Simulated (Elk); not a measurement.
# Rh: equation of state with PBE

**Measured values to compare with.**

“Thermal equation of state of rhodium characterized by XRD in a resistively heated diamond anvil cell”, 2024, pmc:11535440 quotes, for a bulk crystal of Rh: bulk modulus 264 ± 1 GPa.

The system is Rh.

```
Rh
1.0
     0.00000    1.89785    1.89785
     1.89785    0.00000    1.89785
     1.89785    1.89785    0.00000
Rh
1
Direct
  0.00000 0.00000 0.00000
```

```json
{"Program": "Elk 11.2.3 (patched build)", "Task": "equation of state", "Functional": "PBE", "Potentials or basis": "APW+lo converged", "rgkmax": "10", "k mesh": "12 × 12 × 12", "Occupations": "fermi-dirac, width 0.05 eV", "Spin": "no spin polarisation"}
```

```json
{
 "Equilibrium volume": "14.03 Å³/atom",
 "Bulk modulus": "259 GPa",
 "Pressure derivative of the bulk modulus": "5.1"
}
```

Energy against volume, from the lowest point:
```csv
volume (Å³/atom),energy (meV/atom)
12.851,95.93
13.125,54.11
13.398,25.15
13.671,7.52
13.945,0.00
14.218,1.42
14.492,10.81
```

All runs of the series together: 68 s on 4 threads of Arm Neoverse V2 (shared host).

Against the measured bulk modulus of Rh, 264 GPa (quoted in “Thermal equation of state of rhodium characterized by XRD in a resistively heated diamond anvil cell”, 2024, pmc:11535440), the calculated 259 GPa is off by -2.0 %. The fit is for a static lattice scaled at fixed shape and fixed fractional positions.

PBE usually gives volumes a little too large and moduli too small.
